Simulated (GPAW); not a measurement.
A run of GPAW 26.7.0 is set up as follows.

Contents of run.py:

```python
from ase import Atoms
from ase.eos import EquationOfState
from ase.io import Trajectory
from ase.units import GPa
from ase.parallel import parprint
from gpaw import GPAW, PW

atoms = Atoms(['Sb', 'Ga'],
              cell=[[-2.753434, 2.753434, 1.590707],
                    [2.753434, -2.753434, 1.590707],
                    [2.753434, 2.753434, -1.590707]],
              scaled_positions=[[0.0, 0.0, 0.0],
                                [0.75, 0.25, 0.5]],
              pbc=True)

traj = Trajectory('eos.traj', 'w')
volumes, energies = [], []
for x in [0.94, 0.96, 0.98, 1.0, 1.02, 1.04, 1.06]:
    a = atoms.copy()
    a.set_cell(atoms.cell * x**(1 / 3), scale_atoms=True)
    calc = GPAW(mode=PW(600),
                xc='MGGA_X_R2SCAN+MGGA_C_R2SCAN',
                kpts={'size': (8, 8, 8), 'gamma': True},
                occupations={'name': 'fermi-dirac', 'width': 0.05},
                nbands=18,
                convergence={'density': 1e-05, 'energy': 1e-05},
                maxiter=150,
                txt=f'eos-{x:.2f}.txt')
    a.calc = calc
    energies.append(a.get_potential_energy(force_consistent=True))
    volumes.append(a.get_volume())
    p = -a.get_stress()[:3].mean() / GPa
    calc.write(f'eos-{x:.2f}.gpw')
    traj.write(a)
    parprint(f'{x:.2f} {volumes[-1]:10.4f} A^3 {energies[-1]:14.6f} eV {p:9.3f} GPa', flush=True)

v0, e0, B = EquationOfState(volumes, energies, eos='birchmurnaghan').fit()
parprint(f'V0 = {v0:.4f} A^3, E0 = {e0:.6f} eV, B0 = {B / GPa:.2f} GPa')
```

Potentials or basis: GPAW PAW data sets (gpaw-data 1.2.1), pw.

Launch:

```bash
$ OMP_NUM_THREADS=1 mpirun -n 4 gpaw python run.py
```

Task: Predict the bulk modulus at fixed shape and positions.

Result: 58 GPa (rough).

Task: What does it give for the equilibrium volume?

Result: 23.41 Å³/atom (rough: see the caveat).

Energy against volume, from the lowest point:
| volume (Å³/atom) | energy (meV/atom) |
| --- | --- |
| 22.672 | 3.99 |
| 23.155 | 0.11 |
| 23.637 | 0.00 |
| 24.120 | 3.32 |
| 24.602 | 9.78 |
| 25.084 | 19.03 |
| 25.567 | 30.79 |

Caveat: the cell was scaled at fixed shape and fractional positions, which overstates the stiffness of a crystal with free parameters, most of all of layers and chains; the PAW data sets were made with another functional, which shifts forces and pressure a little. The run has no spin-orbit coupling, so splittings on Sb are missing.

Time and hardware: the r2SCAN equation of state behind this (2 atoms in its input) took 4 min of wall time on 4 MPI ranks of Arm Neoverse V2. The host was shared with other jobs, which can slow a run.
